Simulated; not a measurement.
# AlAs: under pressure

The task, for AlAs: follow cell and modes under pressure.

Method: DFT PBEsol, scalar-relativistic, plane waves, PAW.

1 further run of the same task is left out (set aside as unsound or not needed).

## 1. Starting point

The structure is cubic, space group F-43m (No. 216). The conventional cell has a = 5.675 Å, b = 5.675 Å, c = 5.675 Å, α = 90.00°, β = 90.00°, γ = 90.00°. Al (site symmetry -43m) is surrounded by 4 As at 2.46 Å. Around As (site symmetry -43m) lie 4 Al at 2.46 Å.

As a file:

```cif
data_structure
_symmetry_space_group_name_H-M 'P 1'
_symmetry_Int_Tables_number 1
_cell_length_a 4.0125
_cell_length_b 4.0125
_cell_length_c 4.0125
_cell_angle_alpha 60.000
_cell_angle_beta 60.000
_cell_angle_gamma 60.000
_cell_volume 45.68
loop_
_atom_site_label
_atom_site_type_symbol
_atom_site_fract_x
_atom_site_fract_y
_atom_site_fract_z
_atom_site_occupancy
Al1 Al 0.00000 0.00000 0.00000 1
As1 As 0.75000 0.75000 0.75000 1
```

It is the result of an earlier relaxation at this level (volume 22.84 Å³/atom; gap on the mesh: 1.34 eV).

## 2. Relaxing at 20 GPa

What is minimised here is the enthalpy; the energy can go up as the cell is squeezed.

input.yaml

```yaml
crystal:
  lattice:
    - [0.0, 2.8372982426, 2.8372982426]
    - [2.8372982426, 0.0, 2.8372982426]
    - [2.8372982426, 2.8372982426, 0.0]
  atoms:
    - { symbol: Al, position: [0.0, 0.0, 0.0] }
    - { symbol: As, position: [0.75, 0.75, 0.75] }
basis:
  ecutwfc: 420
kpoints:
  mp_grid: { grid: [8, 8, 8] }
hamiltonian:
  xc: pbesol
scf:
  occupations: { method: fixed }
output:
  forces: true
  stress: true
  eigenvalues: true
relax:
  adjacent_minimum: "off"
  f_tol: 0.001
  max_steps: 60
  cell: { stress_tol: 0.02, p_target: 20.0 }
```

Command:

```bash
$ dft run input.yaml --threads 1 --pin off --max-ram 3072MiB --backend cpu --events-out ev --progress --plain --runs-dir out
```

Log:

```text
Warning: RAYON_NUM_THREADS=1 ignored (pool sized by the plan → 1); use --threads N
Engine: dft, aarch64-unknown-linux-gnu
Pseudopotentials: kind: paw
Pseudopotential: Al, paw, valence charge 3, recommended cutoff 420 eV (normal), Al.paw
Pseudopotential: As, paw, valence charge 15, recommended cutoff 420 eV (normal), As.paw
Functional definition: PBEsol
  exchange = pbesol_x
  correlation = pbesol_c
Crystal: 2 atoms, lattice volume = 45.682 Å³
Basis set: ecut = 420 eV, 893 PW (Γ), exchange–correlation on 54×54×54 points (8 copies of the dense FFT grid, shifted against one another)
Bands: 13, of which v1, the nominal top of the filled ones, is band 9 counted from 1 (8 counted from 0)
Symmetry: 24 space group operations
Space group: F-43m (ITA 216), of the structure as read, at distance tolerance 3.6e-5 Å
k-points: 29 of 512 (time reversal used)
Non-local potential: Al, projectors of the file, l = 0: 2, l = 1: 2, l = 2: 1
Non-local potential: As, projectors of the file, l = 0: 2, l = 1: 2, l = 2: 3, l = 3: 1
PAW form: soft (Blöchl's): semilocal exchange-correlation on the pseudo side does not see the compensation charge
PAW frozen core: Al, regenerated for the run's functional, and the local potential with it (the file was generated under x = pbe(κ = 0.804, μ = 0.2195149727645171), c = pbe(β = 0.06672455060314922))
PAW frozen core: As, regenerated for the run's functional, and the local potential with it (the file was generated under x = pbe(κ = 0.804, μ = 0.2195149727645171), c = pbe(β = 0.06672455060314922))
PAW one-centre angular grid: Al, 110 points (default); XC on 64 Gauss nodes
PAW one-centre angular grid: As, 590 points (default); XC on 64 Gauss nodes
Initial density: superposition of atomic densities (neutral atoms: chi_scale 0, normalization atom), corrected by the library's trained network
Initial wavefunctions: pseudopotential atomic-orbital guess
Functional: x = pbesol(κ = 0.804, μ = 0.12345679012345678), c = pbesol(β = 0.046)
SCF iter   1: F=—  HF=-5338.444001 eV  |F-HF|=—  |Δ(HF+E_count)|=         —  Δρ=2.73e-3  dr2=6.04e-3  ethr=1.77e-3  ⟨swp⟩=4.8  Hψ=1950  notcnv=0  defer=49
preconditioner: auto → none  [insulator: Δε(μ)=1.303 eV  Ē_g=9.819 eV  n_scr=14 (ndim 8)  ℏωp=15.5 eV  f_vac=0.006  ε∞_Penn≈3.5]
SCF iter   2: F=—  HF=-5338.442128 eV  |F-HF|=—  |Δ(HF+E_count)|=   1.87e-3  Δρ=1.11e-3  dr2=5.73e-4  ethr=3.36e-5  ⟨swp⟩=2.7  Hψ=784  notcnv=0  defer=52
SCF iter   3: F=—  HF=-5338.442124 eV  |F-HF|=—  |Δ(HF+E_count)|=   4.24e-6  Δρ=3.54e-4  dr2=5.52e-5  ethr=3.18e-6  ⟨swp⟩=3.0  Hψ=553  notcnv=0  defer=52
SCF iter   4: F=—  HF=-5338.442104 eV  |F-HF|=—  |Δ(HF+E_count)|=   2.01e-5  Δρ=8.22e-5  dr2=1.71e-6  ethr=3.07e-7  ⟨swp⟩=2.6  Hψ=579  notcnv=0
SCF iter   5: F=—  HF=-5338.442105 eV  |F-HF|=—  |Δ(HF+E_count)|=   8.16e-7  Δρ=1.05e-5  dr2=2.77e-8  ethr=9.50e-9  ⟨swp⟩=2.0  Hψ=621  notcnv=0
SCF iter   6: F=-5338.442105 eV  HF=-5338.442105 eV  |F-HF|=5.95e-9  |Δ(HF+E_count)|=   9.15e-8  Δρ=3.19e-6  dr2=3.03e-9  ethr=1.54e-10  ⟨swp⟩=6.0  Hψ=1794  notcnv=0
SCF 1 converged in 6 iterations: F = -5338.442105 eV  dr2 = 3.03e-9
relax step   1: F+E_penalty+E_count = -5338.44210454 eV  Δ(F+E_penalty+E_count) = +0.000e0 eV  max|allowed force component| = 9.946e-17 eV/Å  Δτ_max = 0.0000 Å  P = +0.003 GPa  Ω = 45.682 Å³  (6 SCF iters, dr2 threshold 1.00e-7 eV, accepted)
Crystal: 2 atoms, lattice volume = 39.321 Å³
Basis set: ecut = 420 eV, 749 PW (Γ), exchange–correlation on 54×54×54 points (8 copies of the dense FFT grid, shifted against one another)
Initial density: handed on by an earlier stage of this run
Initial wavefunctions: those handed on with the density
iter 1 solved again at ethr=1.64e-4 eV; its pass at ethr=3.10e-3 eV (dr2=2.95e-2 eV) is discarded
SCF iter   1: F=—  HF=-5338.194873 eV  |F-HF|=—  |Δ(HF+E_count)|=         —  Δρ=7.26e-3  dr2=2.94e-2  ethr=1.64e-4  ⟨swp⟩=1.0  Hψ=2365  notcnv=0  defer=31
preconditioner: auto → none  [insulator: Δε(μ)=1.147 eV  Ē_g=10.692 eV  n_scr=14 (ndim 8)  ℏωp=16.7 eV  f_vac=0.000  ε∞_Penn≈3.5]
SCF iter   2: F=—  HF=-5338.184964 eV  |F-HF|=—  |Δ(HF+E_count)|=   9.91e-3  Δρ=2.88e-3  dr2=3.26e-3  ethr=1.63e-4  ⟨swp⟩=2.4  Hψ=534  notcnv=0  defer=51
SCF iter   3: F=—  HF=-5338.183968 eV  |F-HF|=—  |Δ(HF+E_count)|=   9.95e-4  Δρ=6.13e-4  dr2=2.02e-4  ethr=1.81e-5  ⟨swp⟩=3.0  Hψ=703  notcnv=0  defer=51
SCF iter   4: F=—  HF=-5338.183874 eV  |F-HF|=—  |Δ(HF+E_count)|=   9.42e-5  Δρ=1.99e-4  dr2=9.33e-6  ethr=1.12e-6  ⟨swp⟩=2.0  Hψ=701  notcnv=0  defer=50
SCF iter   5: F=—  HF=-5338.183865 eV  |F-HF|=—  |Δ(HF+E_count)|=   8.83e-6  Δρ=2.04e-5  dr2=8.61e-8  ethr=1.11e-9  ⟨swp⟩=5.2  Hψ=2157  notcnv=0
SCF iter   6: F=-5338.183865 eV  HF=-5338.183865 eV  |F-HF|=2.74e-9  |Δ(HF+E_count)|=   4.00e-8  Δρ=4.29e-6  dr2=3.84e-9  ethr=4.78e-10  ⟨swp⟩=2.0  Hψ=1396  notcnv=0
SCF 2 converged in 6 iterations: F = -5338.183865 eV  dr2 = 3.84e-9
relax step   2: F+E_penalty+E_count = -5338.18386522 eV  Δ(F+E_penalty+E_count) = +2.582e-1 eV  max|allowed force component| = 1.113e-17 eV/Å  Δτ_max = 0.0000 Å  P = +14.855 GPa  Ω = 39.321 Å³  energy of the carried Pulay correction = +1.162e-3 eV  (6 SCF iters, dr2 threshold 2.00e-7 eV, accepted)
Crystal: 2 atoms, lattice volume = 37.515 Å³
Basis set: ecut = 420 eV, 725 PW (Γ), exchange–correlation on 54×54×54 points (8 copies of the dense FFT grid, shifted against one another)
iter 1 solved again at ethr=1.85e-5 eV; its pass at ethr=3.10e-3 eV (dr2=3.33e-3 eV) is discarded
SCF iter   1: F=—  HF=-5337.982007 eV  |F-HF|=—  |Δ(HF+E_count)|=         —  Δρ=2.55e-3  dr2=3.31e-3  ethr=1.85e-5  ⟨swp⟩=1.6  Hψ=2311  notcnv=0  defer=39
preconditioner: auto → none  [insulator: Δε(μ)=0.977 eV  Ē_g=10.928 eV  n_scr=14 (ndim 8)  ℏωp=17.1 eV  f_vac=0.000  ε∞_Penn≈3.5]
SCF iter   2: F=—  HF=-5337.980894 eV  |F-HF|=—  |Δ(HF+E_count)|=   1.11e-3  Δρ=1.02e-3  dr2=3.80e-4  ethr=1.84e-5  ⟨swp⟩=2.5  Hψ=541  notcnv=0  defer=52
SCF iter   3: F=—  HF=-5337.980776 eV  |F-HF|=—  |Δ(HF+E_count)|=   1.18e-4  Δρ=2.11e-4  dr2=2.24e-5  ethr=2.11e-6  ⟨swp⟩=3.0  Hψ=702  notcnv=0  defer=52
SCF iter   4: F=—  HF=-5337.980761 eV  |F-HF|=—  |Δ(HF+E_count)|=   1.48e-5  Δρ=6.68e-5  dr2=1.02e-6  ethr=1.24e-7  ⟨swp⟩=2.0  Hψ=638  notcnv=0
SCF iter   5: F=-5337.980761 eV  HF=-5337.980761 eV  |F-HF|=4.08e-9  |Δ(HF+E_count)|=   1.92e-7  Δρ=7.61e-6  dr2=1.19e-8  ethr=1.11e-9  ⟨swp⟩=6.1  Hψ=1958  notcnv=0
SCF 3 converged in 5 iterations: F = -5337.980761 eV  dr2 = 1.19e-8
relax step   3: F+E_penalty+E_count = -5337.98076133 eV  Δ(F+E_penalty+E_count) = +2.031e-1 eV  max|allowed force component| = 2.486e-17 eV/Å  Δτ_max = 0.0000 Å  P = +21.476 GPa  Ω = 37.515 Å³  energy of the carried Pulay correction = +1.524e-3 eV  (5 SCF iters, dr2 threshold 2.00e-7 eV, accepted)
Crystal: 2 atoms, lattice volume = 37.903 Å³
iter 1 solved again at ethr=9.82e-7 eV; its pass at ethr=3.10e-3 eV (dr2=1.77e-4 eV) is discarded
SCF iter   1: F=—  HF=-5338.030892 eV  |F-HF|=—  |Δ(HF+E_count)|=         —  Δρ=5.71e-4  dr2=1.66e-4  ethr=9.82e-7  ⟨swp⟩=2.7  Hψ=2213  notcnv=0  defer=48
preconditioner: auto → none  [insulator: Δε(μ)=0.965 eV  Ē_g=10.852 eV  n_scr=14 (ndim 8)  ℏωp=17.1 eV  f_vac=0.000  ε∞_Penn≈3.5]
SCF iter   2: F=—  HF=-5338.030832 eV  |F-HF|=—  |Δ(HF+E_count)|=   5.94e-5  Δρ=2.30e-4  dr2=1.95e-5  ethr=9.23e-7  ⟨swp⟩=2.5  Hψ=484  notcnv=0  defer=48
SCF iter   3: F=—  HF=-5338.030826 eV  |F-HF|=—  |Δ(HF+E_count)|=   5.91e-6  Δρ=4.78e-5  dr2=1.23e-6  ethr=1.08e-7  ⟨swp⟩=2.4  Hψ=646  notcnv=0  defer=49
SCF iter   4: F=-5338.030826 eV  HF=-5338.030826 eV  |F-HF|=4.86e-9  |Δ(HF+E_count)|=   7.55e-7  Δρ=1.55e-5  dr2=5.59e-8  ethr=1.11e-9  ⟨swp⟩=7.4  Hψ=2198  notcnv=0
SCF 4 converged in 4 iterations: F = -5338.030826 eV  dr2 = 5.59e-8
relax step   4: F+E_penalty+E_count = -5338.03082554 eV  Δ(F+E_penalty+E_count) = -5.006e-2 eV  max|allowed force component| = 4.077e-17 eV/Å  Δτ_max = 0.0000 Å  P = +19.932 GPa  Ω = 37.903 Å³  energy of the carried Pulay correction = +1.445e-3 eV  (4 SCF iters, dr2 threshold 2.00e-7 eV, accepted)
Crystal: 2 atoms, lattice volume = 37.886 Å³
iter 1 solved again at ethr=2.26e-9 eV; its pass at ethr=3.10e-3 eV (dr2=4.06e-7 eV) is discarded
SCF iter   1: F=—  HF=-5338.028695 eV  |F-HF|=—  |Δ(HF+E_count)|=         —  Δρ=2.80e-5  dr2=3.73e-7  ethr=2.26e-9  ⟨swp⟩=2.3  Hψ=2088  notcnv=0
preconditioner: auto → none  [insulator: Δε(μ)=0.971 eV  Ē_g=10.858 eV  n_scr=14 (ndim 8)  ℏωp=17.1 eV  f_vac=0.000  ε∞_Penn≈3.5]
SCF iter   2: F=—  HF=-5338.028689 eV  |F-HF|=—  |Δ(HF+E_count)|=   5.51e-6  Δρ=8.55e-6  dr2=2.57e-8  ethr=2.07e-9  ⟨swp⟩=2.1  Hψ=485  notcnv=0
SCF iter   3: F=-5338.028689 eV  HF=-5338.028689 eV  |F-HF|=1.29e-9  |Δ(HF+E_count)|=   1.27e-8  Δρ=1.56e-6  dr2=9.54e-10  ethr=6.35e-11  ⟨swp⟩=5.0  Hψ=1665  notcnv=0
SCF 5 converged in 3 iterations: F = -5338.028689 eV  dr2 = 9.54e-10
relax step   5: F+E_penalty+E_count = -5338.02868903 eV  Δ(F+E_penalty+E_count) = +2.137e-3 eV  max|allowed force component| = 1.503e-17 eV/Å  Δτ_max = 0.0000 Å  P = +19.999 GPa  Ω = 37.886 Å³  energy of the carried Pulay correction = +1.448e-3 eV  (3 SCF iters, dr2 threshold 1.14e-8 eV, accepted)
Initial wavefunctions: pseudopotential atomic-orbital guess (no wavefunctions were taken with the density)
iter 1 solved again at ethr=4.53e-8 eV; its pass at ethr=3.10e-3 eV (dr2=8.16e-6 eV) is discarded
SCF iter   1: F=—  HF=-5338.027974 eV  |F-HF|=—  |Δ(HF+E_count)|=         —  Δρ=6.64e-5  dr2=3.65e-7  ethr=4.53e-8  ⟨swp⟩=2.2  Hψ=2868  notcnv=0  defer=51
SCF iter   2: F=—  HF=-5338.027968 eV  |F-HF|=—  |Δ(HF+E_count)|=   5.73e-6  Δρ=4.11e-5  dr2=2.41e-7  ethr=2.03e-9  ⟨swp⟩=2.0  Hψ=638  notcnv=0  defer=23
SCF iter   3: F=—  HF=-5338.027968 eV  |F-HF|=—  |Δ(HF+E_count)|=   1.67e-7  Δρ=1.37e-5  dr2=2.23e-8  ethr=1.34e-9  ⟨swp⟩=2.0  Hψ=487  notcnv=0  defer=23
SCF iter   4: F=—  HF=-5338.027968 eV  |F-HF|=—  |Δ(HF+E_count)|=   1.77e-8  Δρ=2.18e-6  dr2=5.23e-10  ethr=1.24e-10  ⟨swp⟩=2.0  Hψ=631  notcnv=0  defer=23
SCF iter   5: F=—  HF=-5338.027968 eV  |F-HF|=—  |Δ(HF+E_count)|=  7.09e-10  Δρ=2.62e-7  dr2=9.91e-12  ethr=2.91e-12  ⟨swp⟩=2.1  Hψ=491  notcnv=0  defer=23
SCF iter   6: F=-5338.027968 eV  HF=-5338.027968 eV  |F-HF|=9.09e-13  |Δ(HF+E_count)|=  9.09e-12  Δρ=4.27e-8  dr2=2.62e-13  ethr=1.00e-12  ⟨swp⟩=7.3  Hψ=1948  notcnv=0
SCF 6 converged in 6 iterations: F = -5338.027968 eV  dr2 = 2.62e-13
relax step   6: F+E_penalty+E_count = -5338.02796832 eV  Δ(F+E_penalty+E_count) = +7.207e-4 eV  max|allowed force component| = 1.619e-17 eV/Å  Δτ_max = 0.0000 Å  P = +19.975 GPa  Ω = 37.886 Å³  stress off target by 2.46e-2 GPa  SCF on the basis re-selected at this cell (its energy is not comparable with the rows above)  (6 SCF iters)
basis re-selected at this cell: Δ(F+E_penalty+E_count) = +7.207e-4 eV, ΔP = -0.024 GPa vs the last step (what re-selecting the basis moved, of the pressure what is left beyond the Pulay correction that the steps carried, after the strain that the cell walked since its last selection, with what the two solves' SCF thresholds leave and, on support functions, any second-order correction that the steps lacked; it is no measure of the basis error at this ecutwfc). This SCF's stress stands 2.46e-2 GPa from its target on what of the cell is left free (relax.cell.stress_tol is 2.00e-2 GPa) and its largest allowed force component is 1.62e-17 eV/Å (relax.f_tol is 1.00e-3 eV/Å): not within both, so this SCF does not close the relaxation
Crystal: 2 atoms, lattice volume = 37.880 Å³
iter 1 solved again at ethr=2.64e-10 eV; its pass at ethr=3.10e-3 eV (dr2=4.75e-8 eV) is discarded
SCF iter   1: F=—  HF=-5338.027187 eV  |F-HF|=—  |Δ(HF+E_count)|=         —  Δρ=9.54e-6  dr2=4.56e-8  ethr=2.64e-10  ⟨swp⟩=2.4  Hψ=2152  notcnv=0
preconditioner: auto → none  [insulator: Δε(μ)=0.970 eV  Ē_g=10.859 eV  n_scr=14 (ndim 8)  ℏωp=17.1 eV  f_vac=0.000  ε∞_Penn≈3.5]
SCF iter   2: F=—  HF=-5338.027182 eV  |F-HF|=—  |Δ(HF+E_count)|=   5.45e-6  Δρ=3.50e-6  dr2=4.46e-9  ethr=2.53e-10  ⟨swp⟩=2.0  Hψ=493  notcnv=0
SCF iter   3: F=-5338.027182 eV  HF=-5338.027182 eV  |F-HF|=2.06e-10  |Δ(HF+E_count)|=   1.30e-9  Δρ=7.08e-7  dr2=1.96e-10  ethr=8.43e-12  ⟨swp⟩=4.2  Hψ=1273  notcnv=0
SCF 7 converged in 3 iterations: F = -5338.027182 eV  dr2 = 1.96e-10
relax step   7: F+E_penalty+E_count = -5338.02718177 eV  Δ(F+E_penalty+E_count) = +7.865e-4 eV  max|allowed force component| = 1.503e-17 eV/Å  Δτ_max = 0.0000 Å  P = +20.000 GPa  Ω = 37.880 Å³  energy of the carried Pulay correction = +1.567e-6 eV  (3 SCF iters, dr2 threshold 1.52e-9 eV, accepted)
iter 1 solved again at ethr=6.08e-8 eV; its pass at ethr=3.10e-3 eV (dr2=1.09e-5 eV) is discarded
SCF iter   1: F=—  HF=-5338.027187 eV  |F-HF|=—  |Δ(HF+E_count)|=         —  Δρ=1.23e-6  dr2=5.11e-10  ethr=6.08e-8  ⟨swp⟩=2.1  Hψ=2865  notcnv=0  defer=51
eigensolver tolerance schedule: the retry pair's looser diagonalisation over-reported the residual by 21410.62 of it (diagonalisation noise at 0.72 of the residual, at the tolerance the schedule requests for it); recorded, not acted on — ethr = c·dr2/N_el stays at c = 1.0e-1
SCF iter   2: F=—  HF=-5338.027182 eV  |F-HF|=—  |Δ(HF+E_count)|=   5.34e-6  Δρ=6.28e-7  dr2=1.04e-10  ethr=2.84e-12  ⟨swp⟩=3.0  Hψ=701  notcnv=0  defer=23
SCF iter   3: F=—  HF=-5338.027182 eV  |F-HF|=—  |Δ(HF+E_count)|=  1.09e-11  Δρ=3.39e-7  dr2=2.61e-11  ethr=1.00e-12  ⟨swp⟩=1.0  Hψ=377  notcnv=0  defer=23
SCF iter   4: F=-5338.027182 eV  HF=-5338.027182 eV  |F-HF|=0.00e0  |Δ(HF+E_count)|=  1.82e-12  Δρ=6.00e-8  dr2=1.49e-12  ethr=1.00e-12  ⟨swp⟩=6.3  Hψ=2150  notcnv=0
SCF 8 converged in 4 iterations: F = -5338.027182 eV  dr2 = 1.49e-12
relax step   8: F+E_penalty+E_count = -5338.02718177 eV  Δ(F+E_penalty+E_count) = -1.146e-10 eV  max|allowed force component| = 1.901e-17 eV/Å  Δτ_max = 0.0000 Å  P = +20.000 GPa  Ω = 37.880 Å³  stress off target by 3.56e-5 GPa  SCF on the basis re-selected at this cell (its energy is not comparable with the rows above)  (4 SCF iters)
basis re-selected at this cell: Δ(F+E_penalty+E_count) = -1.146e-10 eV, ΔP = -0.000 GPa vs the last step (what re-selecting the basis moved, of the pressure what is left beyond the Pulay correction that the steps carried, after the strain that the cell walked since its last selection, with what the two solves' SCF thresholds leave and, on support functions, any second-order correction that the steps lacked; it is no measure of the basis error at this ecutwfc). This SCF's stress stands 3.56e-5 GPa from its target on what of the cell is left free (relax.cell.stress_tol is 2.00e-2 GPa) and its largest allowed force component is 1.90e-17 eV/Å (relax.f_tol is 1.00e-3 eV/Å): within both
SCF converged after 4 iterations
Free energy (F): -5338.027182 eV
Harris-Foulkes:  -5338.027182 eV  (|F-HF|=0.00e0)
Internal energy: -5338.027182 eV  (E = F + TS)
E sigma→0 (E₀):  -5338.027182 eV
Fermi energy:    8.421083 eV
--- Per-component energies (eV) ---
  E_band       = -234.195873
  E_kinetic    = 132.685313
  E_local      = -1973.525061  (includes V_loc(G=0)·N_el)
  E_nonlocal   = -656.937498
  E_hartree    = 1074.229642
  E_xc         = -120.780430
  E_vxc        = -111.901386  (∫ρ·V_xc dr)
  E_paw        = -2248.303959  (= ΣΔE_a)
  E_vpaw       = 227.023473  (= ΣTr[D̂ρ^β])
  E_aug_tail   = 0.000006  (compensation charges beyond the density's cutoff)
  E_ewald      = -1546.380762
  E_core_change = 0.985568  (= ΣΔE_core)
  E_smearing   = -0.000000  (= −TS)
  E_closure    = -0.000000  (closes the sum)
  Σ components = -5338.027182   (vs F -5338.027182, Δ=0.00e0)
--- Forces (eV/Å), atoms counted from 1 ---
  atom   1  Al    -0.00000000    -0.00000000    -0.00000000
  atom   2  As     0.00000000     0.00000000    -0.00000000
  max |Σ_I F_I| component: 3.60e-17 eV/Å
--- Stress (GPa, compression-positive) ---
       19.999964      -0.000000      -0.000000
       -0.000000      19.999964       0.000000
       -0.000000       0.000000      19.999964
  P = ⅓ Tr σ = 20.0000 GPa (200.000 kbar)
--- Band table (eV; the first three rows and the last of 29) ---
  k-point 0: bands = ["-26.0319", "-26.0319", "-26.0319", "-26.0126", "-26.0126", "-4.5874", "8.4211", "8.4211", "8.4211", "11.8518", "13.0151", "13.0151", "13.0151"]
  k-point 1: bands = ["-26.0318", "-26.0315", "-26.0315", "-26.0126", "-26.0126", "-4.3968", "6.9204", "8.2306", "8.2306", "12.2111", "13.3468", "13.3468", "13.8354"]
  k-point 2: bands = ["-26.0316", "-26.0308", "-26.0308", "-26.0124", "-26.0124", "-3.8587", "4.6431", "7.8626", "7.8626", "11.7395", "13.6420", "13.6420", "15.9294"]
  k-point 28: bands = ["-26.0312", "-26.0303", "-26.0277", "-26.0132", "-26.0114", "-1.9180", "2.8223", "4.4619", "4.9161", "12.7158", "14.6282", "14.7193", "14.9649"]
--- Relaxed structure (6 steps of the walk, 6 accepted, 2 SCFs on fresh bases) ---
  F+E_penalty+E_count = -5338.02718177 eV   max|allowed force component| = 1.901e-17 eV/Å   (the final SCF, on the basis selected at the relaxed cell)
  cell:  # Å, volume = 37.8799 Å³
    - [-1.1189389436279202e-33, 2.665587727845572, 2.665587727845572]
    - [2.665587727845572, 1.6408306917297346e-32, 2.665587727845572]
    - [2.665587727845572, 2.665587727845572, 7.338147544275207e-33]
  atoms:
    - { symbol: Al, position: [1.1313168254402365e-34, 2.715160381056567e-34, -2.715160381056567e-34] }
    - { symbol: As, position: [0.7500000000000002, 0.7500000000000002, 0.7500000000000002] }
```

Wall time 17 s (1 thread of Arm Neoverse V1, shared host); peak memory 0.3 GiB.

Step by step:

| step | E - E(step 1) (eV/cell) | largest force component (eV/Å) | pressure (GPa) | volume (Å³) |
| --- | --- | --- | --- | --- |
| 1 | 0.0000 | 0.0000 | 0.00 | 45.68 |
| 2 | 0.2582 | 0.0000 | 14.86 | 39.32 |
| 3 | 0.4613 | 0.0000 | 21.48 | 37.52 |
| 4 | 0.4113 | 0.0000 | 19.93 | 37.90 |
| 5 | 0.4134 | 0.0000 | 20.00 | 37.89 |
| 6 | 0.4141 | 0.0000 | 19.98 | 37.89 |
| 7 | 0.4149 | 0.0000 | 20.00 | 37.88 |
| 8 | 0.4149 | 0.0000 | 20.00 | 37.88 |

Step 1 is the start. Steps 6, 8 each repeat the geometry before them on a plane-wave basis chosen anew, so the energy can jump there without any move.

Lengths and angles in the start's conventional setting:

«Before» is this run's own start.

|  | before | after | change |
| --- | --- | --- | --- |
| a (Å) | 5.675 | 5.331 | -6.1 % |
| b (Å) | 5.675 | 5.331 | -6.1 % |
| c (Å) | 5.675 | 5.331 | -6.1 % |
| volume (Å³/atom) | 22.84 | 18.94 | -17.1 % |
| shortest distance (Å) | 2.457 | 2.308 | -6.1 % |
| space group (0.01 Å) | F-43m | F-43m | same |

Forces and stress were held to the start's 24 operations: a distortion of lower symmetry was not tested.

(Continued in part 2 of 2.)
